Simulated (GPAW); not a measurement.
Runs of GPAW 26.7.0 on MnPt3. Symmetry: Pm-3m, No. 221, cubic system. The conventional cell has a = 3.900 Å, b = 3.900 Å, c = 3.900 Å, α = 90.00°, β = 90.00°, γ = 90.00°. Pt (site symmetry 4/mmm) has 8 Pt at 2.76 Å and 4 Mn at 2.76 Å as nearest neighbours. Mn (site symmetry m-3m) is surrounded by 12 Pt at 2.76 Å. 

```csv
task,level,potentials or basis,cell,k mesh,cutoff (eV),maxiter,convergence,optimizer,fmax,max steps,gap on the mesh (eV),pressure (GPa),moment (μB),relaxed volume (Å³/atom)
single point,LDA,"the program's PAW data sets (release 1.2.1) made for this functional, pw",as given,5 × 5 × 5,500,120,default,-,-,-,none,-11.4,4.04,-
relaxation of cell and atoms,PBEsol+D3(BJ),"PAW data sets generated in the run's folder for this functional, pw",relaxed,5 × 5 × 5,600,150,density=1e-05 forces=0.0001,BFGS,0.02 eV/Å,60,none,-0.1,4.02,(b)
relaxation of cell and atoms,PBEsol,"PAW data sets generated in the run's folder for this functional, pw",relaxed,5 × 5 × 5,600,150,density=1e-05 forces=0.0001,BFGS,0.02 eV/Å,60,none,0.2,4.08,14.52
relaxation of cell and atoms,PBEsol+D3(BJ)+ATM,"PAW data sets generated in the run's folder for this functional, pw",relaxed,5 × 5 × 5,600,150,density=1e-05 forces=0.0001,BFGS,0.02 eV/Å,60,none,0.0,(c),(a)
```

Alike in all rows: spin collinear, ferromagnetic start; smearing fermi-dirac 0.05 eV.

Task: Estimate the missing entries.

Result: (a) 14.25; (b) 14.14; (c) 4.03.

Caveats: each step starts from the last one's moments, so a moment once lost doesn't come back (some runs); the real-space grid changes only in steps as the cell moves (some runs); pairwise dispersion overbinds metals, which lowers pressure and volume (some runs); the cutoff is short for stress and forces, so pressures can be off by a GPa or more (some runs).

A k mesh can miss the band edges, and the runs leave out spin-orbit coupling on Pt.

A gap of «none» marks a metal or a gap under the smearing width.

Not every run made on this cell is shown here.

Cost: 4 timed runs behind this (inputs of 4 atoms) took 36 s to 3.6 min of wall time each, on one thread of Intel Xeon Platinum 8488C (Sapphire Rapids) or Intel Xeon at 2.6 GHz (Ice Lake). Among them: LDA single point, 36 s; PBEsol cell relaxation, 2.5 min; PBEsol+D3(BJ) cell relaxation, 3.6 min. Each time covers all that its run computed. The hosts were shared with other jobs, which can slow a run.
